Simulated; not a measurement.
Runs of the program on CuO (Tenorite). The structure is monoclinic, space group C2/c (No. 15). Conventional cell: a = 4.684 Å, b = 3.423 Å, c = 5.129 Å, α = 90.00°, β = 99.54°, γ = 90.00°. Around Cu (site symmetry -1) lie 4 O at 1.95 to 1.96 Å. Around O (site symmetry 2) lie 4 Cu at 1.95 to 1.96 Å.

```tsv
task	level	cutoff (eV)	points for each segment of the path	gap on the mesh (eV)	pressure (GPa)	V0 of scaled cells (Å³/atom)	B0 (GPa)	largest force (eV/Å)
band structure	PBE	420	14	none	5.7	-	-	0.26
band structure	r2SCAN	500	14	none	-1.3	-	-	0.29
band structure	LDA	420	14	none	-9.6	-	-	(b)
equation of state	PBE	420	-	-	-	10.47	162	-
equation of state	r2SCAN	500	-	-	-	(a)	187	-
```

Alike in all rows: potentials or basis built-in PAW; no spin polarisation; cell as given; k mesh 10 × 10 × 5; smearing fermi-dirac 0.05 eV.

Question: Fill in the values left out.

Answer: (a) 10.06; (b) 0.47.

Caveats: the run has no spin polarisation; semilocal functionals often make such compounds metallic where correlation or magnetic order opens a gap, which also shifts bond lengths (some runs); the PAW data sets come from PBE, with cores solved anew for the run's functional, which leaves a small shift of forces and pressure (some runs); the cell was scaled at fixed shape and fractional positions, which overstates the stiffness of a crystal with free parameters, most of all of layers and chains (some runs); the PAW data sets were made with another functional, which shifts forces and pressure a little (some runs).

A gap of «none» marks a metal or a gap under the smearing width.

Wall times with 4 atoms in the input: PBE band structure, 8.2 s on 2 threads; LDA band structure, 12 s on one thread; r2SCAN band structure, 19 s on 2 threads; PBE equation of state, 29 s on 2 threads; r2SCAN equation of state, 78 s on 2 threads. They ran on Arm Neoverse V1 or Intel Xeon at 2.3 GHz. This isn't a like-for-like benchmark. The hosts were shared, and the program was a development build.
